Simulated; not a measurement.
## Cancellation of cutoff errors in Al$_{3}$GaN$_{4}$

Computed with an electronic-structure code, DFT PBE, scalar-relativistic, plane waves, PAW.

```yaml
crystal:
  lattice:
    - [5.03769, 0.00000, 0.00000]
    - [0.00000, 3.12544, 0.00000]
    - [-0.00336, 0.00000, 5.41117]
  atoms:
    - { symbol: Al, position: [0.50010, 0.50000, 0.16728] }
    - { symbol: Al, position: [0.00076, 0.50000, 0.83496] }
    - { symbol: Al, position: [0.00089, 0.00000, 0.33158] }
    - { symbol: Ga, position: [0.49971, 0.00000, 0.66616] }
    - { symbol: N, position: [0.11014, 0.00000, 0.66630] }
    - { symbol: N, position: [0.12259, 0.50000, 0.16717] }
    - { symbol: N, position: [0.62590, 0.50000, 0.84128] }
    - { symbol: N, position: [0.62351, 0.00000, 0.32526] }
```

| Item | Value |
| --- | --- |
| Γ-centred k-mesh | 6×8×4 |
| occupation rule | Gaussian smearing, 0.02 eV |
| spin treatment | unpolarised |

A second cell has all atoms moved and the lattice slightly strained:

```yaml
crystal:
  lattice:
    - [5.06653, -0.00193, 0.03897]
    - [-0.00120, 3.10363, -0.02492]
    - [0.03848, -0.04314, 5.39646]
  atoms:
    - { symbol: Al, position: [0.48598, 0.52461, 0.17113] }
    - { symbol: Al, position: [0.01133, 0.48122, 0.83696] }
    - { symbol: Al, position: [0.99897, 0.98901, 0.34053] }
    - { symbol: Ga, position: [0.46519, 0.97574, 0.66491] }
    - { symbol: N, position: [0.10564, 0.04372, 0.67881] }
    - { symbol: N, position: [0.12646, 0.48234, 0.17406] }
    - { symbol: N, position: [0.62064, 0.47467, 0.86754] }
    - { symbol: N, position: [0.62148, 0.99299, 0.34844] }
```

It ran on a 6×8×4 mesh. Both were run at several values of the cutoff; energies per atom at zero smearing, errors against the largest value (600 eV), which isn't proved converged itself.

```tsv
cutoff	error, first cell (meV)	error, second cell (meV)
200 eV	2870.47	2851.35
250 eV	702.33	717.36
300 eV	150.65	157.19
350 eV	34.77	34.86
420 eV	2.87	2.81
```

Task: At the largest value the second cell lies 166.77 meV/atom above the first. What is the error of that difference at each value, and where does each quantity come within 1 meV/atom?

Result: The error of the difference is the second cell's error less the first's:
```csv
cutoff,difference (meV),its error (meV)
200 eV,147.64,-19.12
250 eV,181.80,15.03
300 eV,173.31,6.54
350 eV,166.85,0.09
420 eV,166.71,-0.06
```

No value below the largest brings the first cell's total energy within 1 meV/atom, while the difference is there from 350 eV on. Most of the error cancels, by a factor of about 47 in the median. A missing short wave mostly misdescribes the region near each nucleus, which both cells share; what doesn't cancel comes largely from the change of volume and bonding.

Cost: 12 timed runs behind this (PBE single point; inputs of 8 atoms) took 13 to 60 s of wall time each (median 21 s), on 2 threads of Intel Xeon at 2.5 GHz (Skylake/Cascade Lake). Launch command: `dft run input.yaml --threads 2 --pin off --max-ram 5120MiB --backend cpu --events-out ev --progress --plain --runs-dir out`. The hosts were shared, and the program was a development build.
